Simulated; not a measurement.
Crystal: CSO.

```
S O C
1.0
     3.29399    1.90179    2.02352
    -3.29399    1.90179    2.02352
     0.00000   -3.80357    2.02352
S O C
1 1 1
Direct
  0.54100 0.54100 0.54100
  0.99149 0.99149 0.99149
  0.79770 0.79770 0.79770
```

The cell comes from a database or a generator and needn't be the stable form of this composition.

Base run:

- Program: an electronic-structure code
- Functional: r2SCAN
- Potentials or basis: built-in PAW
- Cutoff: 500 eV (not typed: the program's choice for these potentials)
- k mesh: 4 × 4 × 4
- Occupations: fermi-dirac, width 0.05 eV
- Spin: no spin polarisation

Its results: band gap on the k mesh 5.39 eV, indirect (least direct gap 5.52 eV); pressure -1.7 GPa; largest force 1.590 eV/Å.

Q: After a change of settings the same cell gave: band gap on the k mesh 7.31 eV, indirect (least direct gap 7.46 eV); pressure -3.2 GPa; largest force 2.889 eV/Å. Which change was it?
A. functional from r2SCAN to PBE0; cutoff from 500 eV (not typed: the program's choice for these potentials) to 420 eV (not typed: the program's choice for these potentials)
B. functional from r2SCAN to LDA; cutoff from 500 eV (not typed: the program's choice for these potentials) to 420 eV (not typed: the program's choice for these potentials)
C. functional from r2SCAN to HSE06; cutoff from 500 eV (not typed: the program's choice for these potentials) to 420 eV (not typed: the program's choice for these potentials)
D. functional from r2SCAN to r2SCAN0

A: D.

r2SCAN0 gives the wider gap, since exact exchange removes part of the self-interaction.

Caveats: the PAW data sets come from PBE, with cores solved anew for the run's functional, which leaves a small shift of forces and pressure; forces of over 1 eV/Å show positions far from the minimum, so gaps and moduli don't describe the material at rest; the density of states is complete only up to the lowest level of the last band computed; the thresholds are loose for stress (some runs).

Cost: 7 timed runs behind this (inputs of 3 atoms) took 2.3 to 27 s of wall time each (median 7.8 s), on 2 threads of Arm Neoverse V1 or Intel Xeon Platinum 8259CL (Skylake/Cascade Lake). Launch command: `dft run input.yaml --threads 2 --pin off --max-ram 5632MiB --backend cpu --events-out ev --progress --plain --runs-dir out`. The hosts were shared, so the times are rough. The program was a development build.
